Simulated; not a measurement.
Write the native input for the program that does the following.

- Task: single point
- Functional: PBE
- Potentials or basis: all-electron LAPW, scalar-relativistic
- Cutoff: 206 eV (chosen from the basis error)
- Basis error allowed: 0.001 eV/atom
- k mesh: 7 × 7 × 7
- Occupations: fermi-dirac, width 0.05 eV
- Spin: no spin polarisation

The system is Mg2Ge.

```
Ge Mg
1.0
     0.00000    3.18900    3.18900
     3.18900    0.00000    3.18900
     3.18900    3.18900    0.00000
Ge Mg
1 2
Cartesian
  0.0240 0.0022 -0.0280
  4.7824 4.7555 4.7935
  1.5980 1.5903 1.5909
```

The cell isn't the ideal one: atoms moved at random, drawn with an rms of 0.05 Å.

One way to write it, as run:

input.yaml

```yaml
crystal:
  lattice:
    - [0.0, 3.189, 3.189]
    - [3.189, 0.0, 3.189]
    - [3.189, 3.189, 0.0]
  atoms:
    - { symbol: Ge, position: [-0.007797, -0.000986, 0.008499] }
    - { symbol: Mg, position: [0.747355, 0.755776, 0.743875] }
    - { symbol: Mg, position: [0.24822, 0.250636, 0.250466] }
kpoints:
  mp_grid: { grid: [7, 7, 7] }
scf:
  occupations: { method: fermi_dirac, width: 0.05 }
hamiltonian:
  xc: pbe
  pseudopotentials: { kind: all_electron, lapw: { basis_error: 0.001 } }
output:
  forces: true
  stress: true
  eigenvalues: true
  populations: true
```

Potentials or basis: all-electron LAPW, scalar-relativistic.

Command:

```bash
$ dft run input.yaml --threads 2 --pin off --max-ram 6144MiB --backend cpu --events-out ev --progress --plain --runs-dir out
```

It gave:

```yaml
Pressure: 1.1 GPa
Largest_force: 0.223 eV/Å
Band_gap_on_the_k_mesh: 0.25 eV, indirect (least direct gap 1.03 eV)
Loewdin_charges: Ge -2.32; Mg +1.32 e
```

Caveat: the atomic charges don't sum to the cell's charge; an odd mesh through Γ misses points on the zone boundary, where band edges often lie.

Run time: 23 s on 2 threads of Intel(R) Xeon(R) Platinum 8488C (Sapphire Rapids) (shared host), peak memory 0.63 GiB.
